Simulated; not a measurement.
The cell is a 5-atom cell of Ag3SI started from a crystallographic database; cell and atoms were relaxed with r2SCAN. It is cubic, Pm-3m (No. 221); conventional cell a = 4.960 Å, 24.41 Å³ an atom. Ag is surrounded by 2 S at 2.48 Å and 4 I at 3.51 Å; S is surrounded by 6 Ag at 2.48 Å; I is surrounded by 12 Ag at 3.51 Å.

```
CELL_PARAMETERS angstrom
4.96007 0.00000 0.00000
0.00000 4.96007 0.00000
0.00000 0.00000 4.96007
ATOMIC_POSITIONS crystal
Ag 0.50000 0.50000 0.00000
Ag 0.00000 0.50000 0.50000
Ag 0.50000 0.00000 0.50000
S 0.50000 0.50000 0.50000
I 0.00000 0.00000 0.00000
```

3 runs of the program on this cell differ in the functional (and in the settings that go with it). Levels are in eV from each run's valence top; v1 is the last filled band, c1 the first empty one.

Run A, mean stress +0.9 GPa (compression positive):

| point | v4 | v3 | v2 | v1 | c1 | c2 |
| --- | --- | --- | --- | --- | --- | --- |
| Γ | -3.14 | -1.56 | -1.56 | -1.56 | 1.48 | 2.97 |
| X | -2.15 | -1.77 | -1.23 | -1.23 | 3.62 | 4.11 |
| M | -1.50 | -0.77 | 0.00 | 0.00 | 1.96 | 2.89 |

Run B, mean stress 0.0 GPa (compression positive):

| point | v4 | v3 | v2 | v1 | c1 | c2 |
| --- | --- | --- | --- | --- | --- | --- |
| Γ | -2.84 | -1.64 | -1.64 | -1.64 | 1.16 | 2.48 |
| X | -2.02 | -1.67 | -1.26 | -1.26 | 3.10 | 3.63 |
| M | -1.40 | -0.81 | 0.00 | 0.00 | 1.53 | 2.60 |

Run C, mean stress -5.1 GPa (compression positive):

| point | v4 | v3 | v2 | v1 | c1 | c2 |
| --- | --- | --- | --- | --- | --- | --- |
| Γ | -2.74 | -1.51 | -1.51 | -1.51 | 0.50 | 1.92 |
| X | -2.01 | -1.70 | -1.12 | -1.12 | 2.43 | 3.04 |
| M | -1.40 | -0.66 | 0.00 | 0.00 | 0.88 | 1.99 |

Question: Match the runs to LDA, r2SCAN, DDH-PBE0.

Answer: A is DDH-PBE0, B is r2SCAN, C is LDA. In order of the gap: LDA 0.50, r2SCAN 1.16, DDH-PBE0 1.48 eV. The stress vanishes for r2SCAN, which relaxed the cell.

Calculated for a static, non-magnetic cell.

No spin-orbit coupling is included; it can move band edges with weight on the heavy atoms by tenths of an eV.

The program warns that its thresholds are loose for a hybrid's stress.

The meshes of the hybrids are coarse, so their gaps aren't converged to the digits shown.

Time and hardware: 7 timed runs behind this (inputs of 5 atoms) needed 3.2 s to 1.9 min of wall time each (median 13 s), on 2 threads of AMD EPYC 7R13 (Zen 3), plus one NVIDIA H100 GPU for one of the runs. Of these: LDA single point, 3.2 s on 2 threads; r2SCAN single point, 6.5 s on 2 threads; PBE band structure, 6.6 s on 2 threads; PBE relaxation, 13 s on 2 threads; r2SCAN relaxation, 22 s on 2 threads. The times give a sense of scale, and aren't a controlled comparison. The hosts were shared, so the times are rough. The program was a development build.
